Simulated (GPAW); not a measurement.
Input of a GPAW 26.7.0 run:

Contents of run.py:

```python
from ase import Atoms
from ase.dft.bandgap import bandgap
from ase.io import write
from ase.units import GPa
from ase.parallel import parprint
from gpaw import GPAW, PW, setup_paths

setup_paths.insert(0, '.')

atoms = Atoms(['W', 'W', 'B', 'B'],
              cell=[[1.58090606, -4.24111568, 0.0],
                    [1.58090606, 4.24111568, 0.0],
                    [0.0, 0.0, 3.0951265]],
              scaled_positions=[[0.149777, 0.856505, 0.255179],
                                [0.853064, 0.129613, 0.745774],
                                [0.442511, 0.556316, 0.248279],
                                [0.54114, 0.43034, 0.738473]],
              pbc=True)

calc = GPAW(mode=PW(800),
            xc='PBEsol',
            kpts={'size': (9, 9, 9), 'gamma': True},
            occupations={'name': 'fermi-dirac', 'width': 0.05},
            nbands=33,
            convergence={'density': 1e-05, 'energy': 1e-05},
            maxiter=150,
            txt='gpaw.txt')
atoms.calc = calc
energy = atoms.get_potential_energy()
forces = atoms.get_forces()
stress = atoms.get_stress()
calc.write('gs.gpw')
write('result.traj', atoms)
parprint(f'Energy: {energy:.6f} eV')
parprint('Forces (eV/A):')
parprint(forces.round(4))
parprint('Stress (GPa):', (stress / GPa).round(3))
parprint('Fermi level:', round(calc.get_fermi_level(), 4), 'eV')
parprint(f'Gap: {bandgap(calc)[0]:.4f} eV, direct: {bandgap(calc, direct=True)[0]:.4f} eV')
```

Potentials or basis: PAW data sets generated in the run's folder for this functional, pw.

The run is started by

```sh
$ gpaw-setup -f PBEsol B W
$ OMP_NUM_THREADS=1 mpirun -n 4 gpaw python run.py
```

(1) Predict the band gap on the k mesh.

(2) What does it give for the pressure?

(3) Estimate the largest force.

## Answers

(1) none (metal or under the smearing width).

(2) -2.4 GPa.

(3) 1.276 eV/Å.

Run time: the PBEsol single point behind this (4 atoms in its input) took 2.2 min on 4 MPI ranks of Arm Neoverse V2. The host was shared with other jobs.
